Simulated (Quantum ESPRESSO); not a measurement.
# CaC2 under changes of volume

One of the cells (15.974 Å³/atom); the others are scaled copies at fixed shape and fractional positions:

```
CELL_PARAMETERS angstrom
-1.93430 1.93430 3.20211
1.93430 -1.93430 3.20211
1.93430 1.93430 -3.20211
ATOMIC_POSITIONS crystal
Ca 0.00000 0.00000 0.00000
C 0.40211 0.40211 0.00000
C 0.59789 0.59789 0.00000
```

The cell comes from a database or a generator and needn't be the stable form of this composition.

| Property | Result |
| --- | --- |
| Program | Quantum ESPRESSO 7.5 |
| Functional | r2SCAN |
| Potentials or basis | SG15 PBE 1.2 |
| Cutoff | 1197 eV |
| Density cutoff | 4789 eV |
| k mesh | 4 × 4 × 4 |
| Occupations | fermi-dirac, width 0.05 eV |
| Spin | no spin polarisation |

```csv
volume (Å³/atom),energy over the lowest point (meV/atom),pressure (GPa),gap on the mesh (eV)
15.016,15.84,6.1,1.59
15.335,6.05,3.7,1.63
15.655,0.91,1.5,1.67
15.974,0.00,-0.6,1.71
16.294,2.93,-2.4,1.74
16.613,?,?,?
16.933,18.92,-5.6,1.81
```

Task: What does the run at 16.613 Å³/atom give?

Result: Energy over the lowest point 9.34 meV/atom; pressure -4.1 GPa; gap on the mesh 1.78 eV.

Worked out: A Birch-Murnaghan fit of order 3 (a polynomial in V^(-2/3)) to the other rows has its minimum at 15.89 Å³/atom with B0 = V·E''(V) = 98 GPa and B' = 3.8 at fixed shape and positions, which overstates the stiffness. It gives 9.33 meV/atom at 16.613 Å³/atom, against the run's 9.34, and -dE/dV = -4.0 GPa, against -4.1. A straight line through the other rows of the gap, of slope 1.83 eV per unit of ln V, gives 1.78 eV, against the run's 1.78.

Energies are extrapolated to zero smearing.

Caveats: all runs use coarse meshes; the potentials were made for another functional, which shifts forces and pressure.

A mesh can miss the band edges.

Time and hardware: 7 timed runs behind this (r2SCAN single point; inputs of 3 atoms) took 48 to 63 s of wall time each (median 51 s), on 4 MPI ranks of Intel Xeon 6975P-C (Granite Rapids). Launch command: `OMP_NUM_THREADS=1 mpirun -n 4 pw.x -nk 2 -in pw.in > pw.out`. The hosts were shared, so the times are rough.
